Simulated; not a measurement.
ZrB: the effect of functional

The system is ZrB.

```xyz
2
Lattice="0.0000 2.3706 2.3706 2.3706 0.0000 2.3706 2.3706 2.3706 0.0000" Properties=species:S:1:pos:R:3 pbc="T T T"
Zr    0.0000    0.0000    0.0000
B     2.3706    2.3706    2.3706
```

The cell isn't the ideal one: volume scaled by 1.06.

Alike in all runs:

- Program: an electronic-structure code
- Task: single point
- Potentials or basis: all-electron LAPW, scalar-relativistic
- Cutoff: 236 eV (chosen from the basis error)
- Basis error allowed: 0.001 eV/atom
- k mesh: 10 × 10 × 10
- Occupations: fermi-dirac, width 0.05 eV
- Spin: no spin polarisation

```tsv
functional	pressure (GPa)
LDA	11.0
PBEsol	14.7
r2SCAN	?
```

What does the run with functional r2SCAN give?

Pressure 21.1 GPa.

Time and hardware: 3 timed runs behind this (inputs of 2 atoms) took 4.6 to 6.3 s of wall time each, on one thread of Intel Xeon Platinum 8488C (Sapphire Rapids). The hosts were shared, so the times are rough. The program was a development build.
